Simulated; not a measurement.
Start of a relaxation, O put at a top O site (CoO, Fm-3m (No. 225), (1 1 1) face):

```yaml
crystal:
  lattice:
    - [2.94645, 0.00000, 0.00000]
    - [-1.47323, 2.55170, 0.00000]
    - [0.00000, 0.00000, 28.62307]
  atoms:
    - { symbol: O, position: [0.33333, 0.66667, 0.29696] }
    - { symbol: Co, position: [0.66667, 0.33333, 0.33899] }
    - { symbol: O, position: [0.00000, 0.00000, 0.38101] }
    - { symbol: Co, position: [0.33333, 0.66667, 0.42304] }
    - { symbol: O, position: [0.66667, 0.33333, 0.46596] }
    - { symbol: Co, position: [0.00000, 0.00000, 0.50725] }
    - { symbol: O, position: [0.33333, 0.66667, 0.55201] }
    - { symbol: Co, position: [0.66667, 0.33333, 0.59171] }
    - { symbol: O, position: [0.00000, 0.00000, 0.61996] }
    - { symbol: O, position: [0.00000, 0.00000, 0.66608] }
```

The calculation used DFT PBEsol, scalar-relativistic, plane waves, PAW. Settings: cutoff 420 eV, Γ-centred mesh 12×12×1 on the computed 10-atom cell, Gaussian smearing of 0.10 eV; collinear spin from starting moments 0.12 0.14 0.13 2.58 0.33 2.56 0.11 0.22 0 2 μB. The cell repeats along c with a dipole correction in the vacuum.

Atoms 1, 2, 3, 4 (counted from 1) are held. The cell is fixed. Force threshold 0.03 eV/Å.

**Question.** Where does it end?

**Answer.** The energy falls by 0.099 eV in 5 steps, to:

```
CELL_PARAMETERS angstrom
2.94645 0.00000 0.00000
-1.47323 2.55170 0.00000
0.00000 0.00000 28.62307
ATOMIC_POSITIONS crystal
O 0.33333 0.66667 0.29696
Co 0.66667 0.33333 0.33899
O 0.00000 0.00000 0.38101
Co 0.33333 0.66667 0.42304
O 0.66667 0.33333 0.46536
Co 0.00000 0.00000 0.50735
O 0.33333 0.66667 0.55201
Co 0.66667 0.33333 0.59103
O 0.00000 0.00000 0.62331
O 0.00000 0.00000 0.66876
```

The end is the local minimum or symmetric point that this start leads to.

The state reached may not be the lowest one. The program reads another magnetic order as possibly lower. Moments started parallel, and an antiferromagnetic order may lie lower. Semilocal functionals without U can misjudge the magnetic state of such a slab.

Cost: 1 run of about 8.1 core-minutes, on Arm Neoverse V1 (shared hosts).